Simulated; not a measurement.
# MgBr2: the effect of functional

MgBr2:

```xyz
3
Lattice="3.7844 0.0000 0.0000 -1.8922 3.2774 0.0000 0.0000 0.0000 6.2180" Properties=species:S:1:pos:R:3 pbc="T T T"
Br    1.8922    1.0925    4.6635
Br    0.0000    2.1849    1.5545
Mg    0.0000    0.0000    0.0000
```

The cell isn't the ideal one: volume scaled by 0.98.

Alike in all runs:

| Item | Value |
| --- | --- |
| Program | unnamed code |
| Task | single point |
| Potentials or basis | all-electron LAPW, scalar-relativistic |
| Basis error allowed | 0.002 eV/atom |
| k mesh | 8 × 8 × 5 |
| Occupations | fermi-dirac, width 0.05 eV |
| Spin | no spin polarisation |

| functional | cutoff | gap on the mesh (eV) | pressure (GPa) | largest force (eV/Å) |
| --- | --- | --- | --- | --- |
| LDA | 178 eV (chosen from the basis error) | ? | ? | ? |
| PBEsol | 178 eV (chosen from the basis error) | 4.21 | -0.2 | 0.31 |
| r2SCAN | 177 eV (chosen from the basis error) | 5.21 | 0.6 | 0.35 |

Q: What does the run with functional LDA give?

A: gap on the mesh 4.02 eV; pressure -1.9 GPa; largest force 0.40 eV/Å.

Caveats: an odd mesh through Γ misses points on the zone boundary, where band edges often lie; the cell's inner coordinates are idealised or old, which leaves forces on the atoms; this functional lacks dispersion, which binds the layers, so the pressure and a relaxed spacing across them are unreliable (some runs).

Wall time of the runs with 3 atoms in the input: LDA single point, 7.4 s; PBEsol single point, 7.6 s; r2SCAN single point, 8.9 s. They ran on 2 threads of Arm Neoverse V1. Launch command: `dft run input.yaml --threads 2 --pin off --max-ram 6144MiB --backend cpu --events-out ev --progress --plain --runs-dir out`. This isn't a like-for-like benchmark. The hosts were shared with other jobs. The program was a development build.
